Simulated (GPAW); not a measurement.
H2W4S9 in GPAW: the effect of dispersion correction

H2W4S9, a slab with vacuum:

```
S W H
1.0
     6.31600    0.00000    0.00000
    -3.15800    5.46982    0.00000
     0.00000    0.00000   23.15676
S W H
9 4 2
Direct
  0.66667 0.33333 0.34547
  0.66667 0.83333 0.34547
  0.16667 0.33333 0.34547
  0.16667 0.83333 0.34547
  0.66667 0.33333 0.48065
  0.66667 0.83333 0.48065
  0.16667 0.33333 0.48065
  0.16667 0.83333 0.48065
  0.65606 0.50289 0.60127
  0.33333 0.16667 0.41387
  0.33333 0.66667 0.41387
  0.83333 0.16667 0.41387
  0.83333 0.66667 0.41387
  0.50000 0.50000 0.64503
  0.50000 0.50000 0.55752
```

The cell isn't the ideal one: H2S (upright) over a hollow site of the (0 0 1) slab of WS2, cut from the database cell, not relaxed.

Alike in all runs:

```yaml
Program: GPAW 26.7.0
Task: adsorb
Functional: PBE
Potentials_or_basis: GPAW PAW data sets (gpaw-data 1.2.1)
Cutoff: 450 eV
Basis: pw
k_mesh: 4 × 4 × 1
Occupations: fermi-dirac, width 0.05 eV
Spin: no spin polarisation
```

```csv
dispersion correction,dispersion,largest force (eV/Å)
none,-,?
D3,D3,1.64
D3(BJ),D3(BJ),1.63
D4,D4,1.62
D3(BJ)-ATM,D3(BJ)+ATM,1.63
```

Question: What does the run with dispersion correction none give?

Answer: Largest force 1.66 eV/Å.

Caveats: these data sets are soft for forces on short bonds.

Cost: 5 timed runs behind this took 12 min of wall time each, on one thread of Intel Xeon Platinum 8259CL (Skylake/Cascade Lake). The hosts were shared with other jobs.
